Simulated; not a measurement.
# TlNiF3: magnetic states

One table from this session's results is given with a row withheld; the runs are named, their logs left out.

Computed with an electronic-structure code (DFT PBE+U, scalar-relativistic, plane waves, PAW, unless a step's input says otherwise).

## Starting point

It takes space group Pm-3m (No. 221, cubic). The conventional cell has a = 4.087 Å, b = 4.087 Å, c = 4.087 Å, α = 90.00°, β = 90.00°, γ = 90.00°. Tl (site symmetry m-3m) has 12 F at 2.89 Å as nearest neighbours. Around Ni (site symmetry m-3m) lie 6 F at 2.04 Å. Around F (site symmetry 4/mmm) lie 2 Ni at 2.04 Å and 4 Tl at 2.89 Å.

As a file:

```
CELL_PARAMETERS angstrom
4.08736 0.00000 0.00000
0.00000 4.08736 0.00000
0.00000 0.00000 4.08736
ATOMIC_POSITIONS crystal
Tl 0.50000 0.50000 0.50000
Ni 0.00000 0.00000 0.00000
F 0.50000 0.00000 0.00000
F 0.00000 0.50000 0.00000
F 0.00000 0.00000 0.50000
```

Source of the structure: the Materials Project (structure only). It is taken as it stands there.

Set-up of the first run:

The input, input.yaml:

```yaml
crystal:
  lattice:
    - [4.0873575233, 0.0, 0.0]
    - [0.0, 4.0873575233, 0.0]
    - [0.0, 0.0, 4.0873575233]
  atoms:
    - { symbol: Tl, position: [0.5, 0.5, 0.5] }
    - { symbol: Ni, position: [0.0, 0.0, 0.0], spin: 2.0 }
    - { symbol: F, position: [0.5, 0.0, 0.0] }
    - { symbol: F, position: [0.0, 0.5, 0.0] }
    - { symbol: F, position: [0.0, 0.0, 0.5] }
basis:
  ecutwfc: 420
kpoints:
  mp_grid: { grid: [4, 4, 4] }
hamiltonian:
  xc: pbe
  hubbard: { sites: [{ species: Ni, l: d, u_eff: 6.2 }] }
scf:
  occupations: { method: gaussian, width: 0.1 }
output:
  forces: true
  stress: true
  eigenvalues: true
  populations: true
magnetization:
  spin_polarized: true
```

Launch:

```bash
$ dft run input.yaml --threads 1 --pin off --max-ram 2560MiB --backend cpu --events-out ev --progress --plain --runs-dir out
```

Among the steps run: Quick check of gap, pressure and forces; Base run on a denser mesh; Start: no spin polarisation; Magnetic start: ferromagnetic; Start: large parallel starting moments; Magnetic start: antiferromagnetic, doubled cell, propagation vector (0, 0, 1/2); Magnetic start: antiferromagnetic, doubled cell, propagation vector (0, 1/2, 1/2); Magnetic start: antiferromagnetic, doubled cell, propagation vector (1/2, 1/2, 1/2); Magnetic start: small parallel starting moments.

One of the session's tables, all rows but one given; the rest of the session is left out.

It belongs to the step «Which state is lowest». 

| start | energy above the lowest (meV/atom) | gap on the mesh (eV) | pressure (GPa) |
| --- | --- | --- | --- |
| antiferromagnetic, doubled cell, propagation vector (1/2, 1/2, 1/2) | 0.00 | 3.35 | 5.1 |
| antiferromagnetic, doubled cell, propagation vector (0, 1/2, 1/2) | ? | ? | ? |
| antiferromagnetic, doubled cell, propagation vector (0, 0, 1/2) | 6.36 | 3.29 | 5.4 |
| ferromagnetic | 9.92 | 3.29 | 5.6 |
| large parallel starting moments | 9.92 | 3.29 | 5.6 |
| small parallel starting moments | 9.92 | 3.29 | 5.5 |
| no spin | 575 | metal | 2.0 |

Estimate the missing values for antiferromagnetic, doubled cell, propagation vector (0, 1/2, 1/2).

**Answer.** energy above the lowest (meV/atom): 3.05; gap on the mesh (eV): 3.26; pressure (GPa): 5.3. In the column «energy above the lowest (meV/atom)» it lies between antiferromagnetic, doubled cell, propagation vector (1/2, 1/2, 1/2) (0.00) and antiferromagnetic, doubled cell, propagation vector (0, 0, 1/2) (6.36).

To keep in mind: Only these starts were tried, so a lower state is not ruled out. The magnetic state reached may not be the lowest one. Warnings in the runs' records: filled band counts differ across k points, given moment on shells.

Run times: 9 of the runs behind this (PBE+U single point; inputs of 5 to 10 atoms) took 6.1 to 73 s of wall time each (median 20 s), on one thread of Arm Neoverse V1. The hosts were shared, and the program was a development build.
